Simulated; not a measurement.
How CsAu answers to pressure

```cif
data_structure
_symmetry_space_group_name_H-M 'Pm-3m'
_symmetry_Int_Tables_number 221
_cell_length_a 4.2580
_cell_length_b 4.2580
_cell_length_c 4.2580
_cell_angle_alpha 90.000
_cell_angle_beta 90.000
_cell_angle_gamma 90.000
_cell_volume 77.20
loop_
_atom_site_label
_atom_site_type_symbol
_atom_site_symmetry_multiplicity
_atom_site_Wyckoff_symbol
_atom_site_fract_x
_atom_site_fract_y
_atom_site_fract_z
_atom_site_occupancy
Cs1 Cs 1 b 0.50000 0.50000 0.50000 1
Au1 Au 1 a 0.00000 0.00000 0.00000 1
```

The runs use the primitive cell with vectors (4.258, 0.000, 0.000), (0.000, 4.258, 0.000), (0.000, 0.000, 4.258) Å, to which the k mesh refers.

Structure: COD 1517937, as refined from experiment and not relaxed.

No spin–orbit coupling, which matters for the heavy atoms here.

Theory: DFT, PBEsol, all-electron LAPW, scalar-relativistic.

Settings: a Γ-centred 10×10×10 k mesh, Fermi–Dirac smearing of 0.05 eV, basis error target 0.5 meV/atom, no spin polarisation.

The cell is scaled evenly with fractional coordinates held. Semilocal gaps are too small, but their slopes carry over better.

| V/V(cell) | P (GPa) | gap on the k mesh (eV) |
| --- | --- | --- |
| 0.9400 | -0.10 | 0.800 |
| 0.9600 | -0.39 | 0.832 |
| 0.9800 | -0.64 | 0.862 |
| 0.9900 | -0.75 | 0.877 |
| 1.0000 | -0.86 | 0.892 |
| 1.0100 | -0.96 | 0.907 |
| 1.0200 | -1.05 | 0.921 |
| 1.0400 | -1.22 | 0.950 |

(1) From the rows at 0.9900 and 1.0100, what is the bulk modulus at the cell's volume?

(2) What are the gap's volume deformation potential and pressure coefficient?

(3) Predict the row at V/V(cell) = 1.0600. How far is a linear estimate of P off?

## Answers

(1) B = −ΔP/Δln V = −[(-0.96) − (-0.75)]/0.02000 = 10.5 GPa. This is the modulus at -0.86 GPa, not at zero pressure.

(2) dEg/dln V = (0.907 − 0.877)/0.02000 = 1.50 eV, and dEg/dP = −(dEg/dln V)/B = -143 meV/GPa: pressure narrows the gap.

(3) P = -1.36 GPa, gap 0.977 eV. The linear estimate P(cell) − B ln(V/V(cell)) = -1.47 GPa misses by 0.11 GPa, since the modulus falls on expansion.

Run times: 9 timed runs behind this (inputs of 2 atoms) took 20 to 30 s of wall time each (median 22 s), on one thread of Arm Neoverse V2. Launch command: `dft run input.yaml --threads 1 --pin off --max-ram 3072MiB --backend cpu --events-out ev --progress --plain --runs-dir out`. The hosts were shared with other jobs. The program was a development build.
